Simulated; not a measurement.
Density of states of CuI

```
Cu I
1.0
     0.00000    3.03150    3.03150
     3.03150    0.00000    3.03150
     3.03150    3.03150    0.00000
Cu I
1 1
Direct
  0.75000 0.75000 0.75000
  0.00000 0.00000 0.00000
```

The cell is COD entry 9004456, as deposited and not checked against the literature; nothing was relaxed. It differs from other determinations.

No spin–orbit coupling, which matters for the heavy atoms here.

Method: DFT, PBE, all-electron LAPW, scalar-relativistic.

Numerical set-up: a Γ-centred 9×9×9 k mesh, Fermi–Dirac smearing of 0.03 eV, basis error target 1 meV/atom, no spin polarisation.

Task: Which of the resolved shells contributes most in the top eV of the valence band?

Result: Cu 3d, with 63 % of all states there; I 5p follows with 34 %.

Task: Where is the centre of the filled Cu 3d states between -13 eV and the top of the filled states?

Result: -1.84 eV from the valence-band top.

Task: Tabulate the density of states.

Result: States per eV and cell, averaged over 0.4 eV, from -5.8 to 4.0 eV, with energies (bin centres) from the valence-band top; empty bins are left out. The partial columns, the largest 4 alone, are projections on Löwdin-orthogonalised atomic shells (those that the program's projection atoms carry: the occupied ones and, for some elements, an empty d or f shell; other empty shells have no column), summed over atoms of an element. Weights on diffuse s and p shells depend on that basis and aren't pure angular character.
| E (eV) | total | Cu 3d | I 5p | Cu 4s | I 5s |
| --- | --- | --- | --- | --- | --- |
| -5.7 | 0.06 | 0.00 | 0.04 | 0.01 | 0.00 |
| -5.3 | 3.44 | 0.12 | 2.51 | 0.75 | 0.03 |
| -4.9 | 0.93 | 0.10 | 0.65 | 0.15 | 0.02 |
| -4.5 | 1.19 | 0.18 | 0.93 | 0.06 | 0.01 |
| -4.1 | 2.35 | 0.45 | 1.81 | 0.06 | 0.01 |
| -3.7 | 7.04 | 2.10 | 4.85 | 0.02 | 0.00 |
| -2.1 | 1.85 | 1.80 | 0.01 | 0.01 | 0.00 |
| -1.7 | 12.19 | 11.83 | 0.16 | 0.06 | 0.04 |
| -1.3 | 5.08 | 4.22 | 0.70 | 0.05 | 0.05 |
| -0.9 | 3.88 | 2.71 | 1.04 | 0.03 | 0.02 |
| -0.5 | 1.65 | 1.01 | 0.59 | 0.01 | 0.01 |
| -0.1 | 0.35 | 0.19 | 0.15 | 0.00 | 0.00 |
| 1.5 | 0.02 | 0.00 | 0.00 | 0.01 | 0.00 |
| 1.9 | 0.06 | 0.00 | 0.01 | 0.04 | 0.01 |
| 2.3 | 0.29 | 0.00 | 0.05 | 0.17 | 0.03 |
| 2.7 | 0.81 | 0.01 | 0.14 | 0.42 | 0.06 |
| 3.1 | 1.84 | 0.03 | 0.29 | 0.69 | 0.07 |
| 3.5 | 2.02 | 0.03 | 0.32 | 0.73 | 0.04 |
| 3.9 | 0.86 | 0.01 | 0.11 | 0.25 | 0.01 |

Timing: the run behind this (2 atoms in its input) took 27 s of wall time on one thread of Arm Neoverse V2, with a peak memory of 0.32 GiB. Launch command: `dft run input.yaml --threads 1 --pin off --max-ram 2048MiB --backend cpu --events-out ev --progress --plain --runs-dir out`. The host was shared, so the time is rough. The program was a development build.
